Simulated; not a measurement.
Cu3Pd:

```
CELL_PARAMETERS angstrom
3.69000 0.00000 0.00000
0.00000 3.69000 0.00000
0.00000 0.00000 3.69000
ATOMIC_POSITIONS crystal
Pd 0.00000 0.00000 0.00000
Cu 0.50000 0.50000 0.00000
Cu 0.50000 0.00000 0.50000
Cu 0.00000 0.50000 0.50000
```

Base run:

```yaml
Program: an electronic-structure code
Functional: PBEsol
Potentials_or_basis: all-electron LAPW, scalar-relativistic
Cutoff: 269 eV
Density_cutoff: 1078 eV
Basis_error_allowed: 0.002 eV/atom
k_mesh: 7 × 7 × 7
Occupations: fermi-dirac, width 0.05 eV
Spin: no spin polarisation
```

Its results: pressure -4.6 GPa.

Question: The run is repeated on the same cell with these changes: functional from PBEsol to LDA. What comes out?

Answer: Pressure -10.6 GPa.

LDA binds more tightly than PBEsol, so the same cell stands under less pressure.

Not every run made on this cell is shown here.

Wall-clock times with 4 atoms in the input: PBEsol band structure, 13 s; LDA band structure, 14 s. They ran on 2 threads of Arm Neoverse V2. This isn't a like-for-like benchmark. The hosts were shared with other jobs. The program was a development build.
